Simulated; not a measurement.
AlAs, DFT, PBEsol, all-electron LAPW, scalar-relativistic, run on 1 thread of Arm Neoverse V1 on a shared host.

The cell is COD entry 1540257, as deposited and not checked against the literature; nothing was relaxed. The listed cell was then made from it by scaling, straining or moving an atom.

Command: `dft run input.yaml --threads 1 --pin off --max-ram 3072MiB --backend cpu --events-out ev --progress --plain --runs-dir out`

```yaml
crystal:
  lattice:
    - [-0.084912, 2.787944, 2.787944]
    - [2.787944, -0.084912, 2.787944]
    - [2.787944, 2.787944, -0.084912]
  atoms:
    - { symbol: Al, position: [0.0, 0.0, 0.0] }
    - { symbol: As, position: [0.75, 0.75, 0.75] }
kpoints:
  mp_grid: { grid: [10, 10, 10] }
  band_path:
    path:
      - [0.0, 0.0, 0.0]
      - [0.5, 0.5, 0.5]
      - [0.2579113083, 0.5, 0.7420886917]
      - [-0.2579113083, 0.2579113083, 0.5]
      - [0.0, 0.0, 0.5]
      - [0.0, 0.0, 0.0]
      - [-0.3789556542, 0.0, 0.3789556542]
      - [0.0, 0.3789556542, 0.6210443458]
      - [0.0, 0.5, 0.5]
    npoints: 5
scf:
  occupations: { method: fermi_dirac, width: 0.05 }
hamiltonian:
  xc: pbesol
  pseudopotentials: { kind: all_electron, lapw: { basis_error: 0.0005 } }
output:
  forces: true
  stress: true
  eigenvalues: true
```

How large is the problem that the program sets up?

116 irreducible k-points, 537 plane waves at Γ, 21 bands.

About how long does it take, and how much memory does it use?

51 s of wall time for 7 SCF iterations, with a peak of 0.44 GiB. Times on shared machines scatter by tens of per cent.
